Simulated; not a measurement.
## ScCu: a sweep of one setting

```xyz
2
Lattice="3.2560 0.0000 0.0000 0.0000 3.2560 0.0000 0.0000 0.0000 3.2560" Properties=species:S:1:pos:R:3 pbc="T T T"
Sc    1.6280    1.6280    1.6280
Cu    0.0000    0.0000    0.0000
```

Atom numbers follow the list: Sc1, Cu2.

The cell is COD entry 1523972, as deposited and not checked against the literature; nothing was relaxed.

All numbers below come from DFT, PBE, all-electron LAPW, scalar-relativistic.

The runs use a Γ-centred 11×11×11 k mesh, Fermi–Dirac smearing of 0.05 eV, basis error target 0.5 meV/atom, no spin polarisation. One setting is then changed at a time.

| k mesh | free energy less the base's (meV/atom) | P (GPa) | cutoff chosen (eV) |
| --- | --- | --- | --- |
| 11×11×11 (base) | 0.0 | 0.19 | 248 |
| 3×3×3 | 182 | 0.41 | 248 |
| 6×6×6 | 6.4 | 0.38 | 248 |
| 8×8×8 | -4.2 | 0.17 | 248 |
| 15×15×15 | -1.0 | 0.19 | 248 |

Time and hardware: 5 timed runs behind this (inputs of 2 atoms) took 2.7 to 35 s of wall time each (median 9.2 s), on one thread of AMD EPYC 7R43 (Zen 3), where recorded. Some hosts were shared with other jobs. The program was a development build.
